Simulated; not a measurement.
LaCu2:

```
La Cu
1.0
     4.34500    0.00000    0.00000
    -2.17250    3.76288    0.00000
     0.00000    0.00000    3.81900
La Cu
1 2
Direct
  0.00000 0.00000 0.00000
  0.66667 0.33333 0.50000
  0.33333 0.66667 0.50000
```

| Item | Value |
| --- | --- |
| Program | unnamed code |
| Task | relaxation of cell and atoms |
| Functional | PBEsol |
| Dispersion | D4 |
| Potentials or basis | built-in PAW |
| Cutoff | 420 eV (not typed: the program's choice for these potentials) |
| k mesh | 7 × 7 × 7 |
| Occupations | fermi-dirac, width 0.05 eV |
| Spin | no spin polarisation |

At the start: volume 20.81 Å³/atom.

Question: How do energy, volume and symmetry change on relaxing?

Answer: It ends after 6 steps and the volume is 19.37 Å³/atom (-6.9 %); space group P6/mmm (No. 191, to 0.05 Å).

The path:
| step | energy change (eV) | largest force (eV/Å) | volume (Å³) |
| --- | --- | --- | --- |
| 1 | 0.0000 | 0.0000 | 62.44 |
| 2 | -0.0725 | 0.0000 | 57.11 |
| 3 | -0.0762 | 0.0000 | 58.06 |
| 4 | -0.0770 | 0.0000 | 58.16 |
| 5 | -0.0773 | 0.0000 | 58.11 |
| 6 | -0.0762 | 0.0000 | 58.11 |

Final structure:
```xyz
3
Lattice="4.2331 0.0000 0.0000 -2.1165 3.6659 0.0000 0.0000 0.0000 3.7445" Properties=species:S:1:pos:R:3 pbc="T T T"
La    0.0000    0.0000    0.0000
Cu    2.1165    1.2220    1.8723
Cu    0.0000    2.4440    1.8723
```

Caveat: the plane-wave basis is chosen anew once the cell has moved, so the energies of steps on either side of that aren't comparable; pairwise dispersion overbinds metals, which lowers pressure and volume; the PAW data sets come from PBE, with cores solved anew for the run's functional, which leaves a small shift of forces and pressure.

Run time: the PBEsol+D4 cell relaxation behind this (3 atoms in its input) took 18 s of wall time on 2 threads of Arm Neoverse V1, with a peak memory of 0.4 GiB. Launch command: `dft run input.yaml --threads 2 --pin off --max-ram 5632MiB --backend cpu --events-out ev --progress --plain --runs-dir out`. The host was shared, so the time is rough. The program was a development build.
